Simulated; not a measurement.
KCaF₃: field gradients at two levels of theory

Cell: a computed structure from the Materials Project (it need not be an observed phase), taken as it stands.

Space group P2_1/m (No. 11); a = 6.2247, b = 8.8741, c = 6.2726 Å, β = 90.39°.

```csv
site,Wyckoff,site symmetry,x,y,z
K1,2e,m,0.0004,0.2500,0.4698
K3,2e,m,0.5027,0.2500,0.9755
Ca5,2a,-1,0.0000,0.5000,0.0000
Ca7,2d,-1,0.5000,0.5000,0.5000
F9,2e,m,0.0647,0.2500,0.0381
F11,2e,m,0.4310,0.2500,0.4967
F13,4f,1,0.3002,0.5232,0.7992
F17,4f,1,0.7976,0.4576,0.7027
```

One atom of each set is listed.

First run. Method: Kohn–Sham DFT, PBE, plane waves and PAW, scalar-relativistic, 420 eV cutoff, Γ-centred 4×3×4 k-points, Fermi–Dirac smearing 0.02 eV.

| site | V_zz (10²¹ V/m²) | η |
| --- | --- | --- |
| K1 | -1.75 | 0.78 |
| K3 | 1.18 | 0.25 |
| Ca5 | -0.27 | 0.62 |
| Ca7 | -0.18 | 0.40 |
| F9 | 1.31 | 0.32 |
| F11 | 1.20 | 0.23 |
| F13 | 1.28 | 0.38 |
| F17 | 1.39 | 0.35 |

Second run. The same atoms and settings, except that the functional is r2SCAN and the cutoff is 500 eV.

Problem. Given the first result, estimate the second.

Solution. 

```tsv
site	V_zz	η	change of V_zz
K1	-1.86	0.77	-0.11
K3	1.25	0.23	+0.07
Ca5	-0.28	0.58	-0.01
Ca7	-0.18	0.43	0.00
F9	0.98	0.34	-0.33
F11	0.84	0.51	-0.36
F13	0.93	0.55	-0.35
F17	1.06	0.61	-0.33
```

The largest change of V_zz is on F11, from 1.20 to 0.84. In per cent, |V_zz| changes by +6 on K, -30 to -24 on F (all sites that start above 0.5). Where |V_zz| stays above 0.1, η moves most on F11, from 0.23 to 0.51.

Cost: of two timed runs behind this (inputs of 20 atoms), the shorter needed 23 s of wall time and the longer 49 s, on one thread of AMD EPYC 9R45 (Zen 5). Launch command: `dft run input.yaml --threads 1 --pin off --max-ram 2560MiB --backend cpu --events-out ev --progress --plain --runs-dir out`. The hosts were shared, so the times are rough. The program was a development build.
